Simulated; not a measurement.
**LaS under changes of volume**

One of the cells (25.077 Å³/atom); the others are scaled copies at fixed shape and fractional positions:

```
La S
1.0
     0.00000    2.92700    2.92700
     2.92700    0.00000    2.92700
     2.92700    2.92700    0.00000
La S
1 1
Direct
  0.00000 0.00000 0.00000
  0.50000 0.50000 0.50000
```

* Program: an electronic-structure code
* Functional: PBEsol
* Potentials or basis: built-in PAW
* Cutoff: 420 eV (not typed: the program's choice for these potentials)
* k mesh: 8 × 8 × 8
* Occupations: fermi-dirac, width 0.05 eV
* Spin: no spin polarisation

```tsv
volume (Å³/atom)	energy over the lowest point (meV/atom)	pressure (GPa)
23.572	9.71	3.6
24.074	1.71	1.5
24.575	0.00	-0.4
25.077	3.91	-2.1
25.578	12.83	-3.6
26.080	26.24	-4.9
26.581	?	?
```

Question: What does the run at 26.581 Å³/atom give?

Answer: Energy over the lowest point 43.64 meV/atom; pressure -6.1 GPa.

Worked out: A Birch-Murnaghan fit of order 3 (a polynomial in V^(-2/3)) to the other rows has its minimum at 24.47 Å³/atom with B0 = V·E''(V) = 90 GPa and B' = 4.5. It gives 43.63 meV/atom at 26.581 Å³/atom, against the run's 43.64, and -dE/dV = -6.2 GPa, against -6.1.

Energies are extrapolated to zero smearing.

Caveats: the PAW data sets come from PBE, with cores solved anew for the run's functional, which leaves a small shift of forces and pressure.

Timing: 7 timed runs behind this (PBEsol single point; inputs of 2 atoms) took 1.7 to 2.7 s of wall time each (median 2 s), on one thread of Intel Xeon at 2.3 GHz. Launch command: `dft run input.yaml --threads 1 --pin off --max-ram 3584MiB --backend cpu --events-out ev --progress --plain --runs-dir out`. The hosts were shared, and the program was a development build.
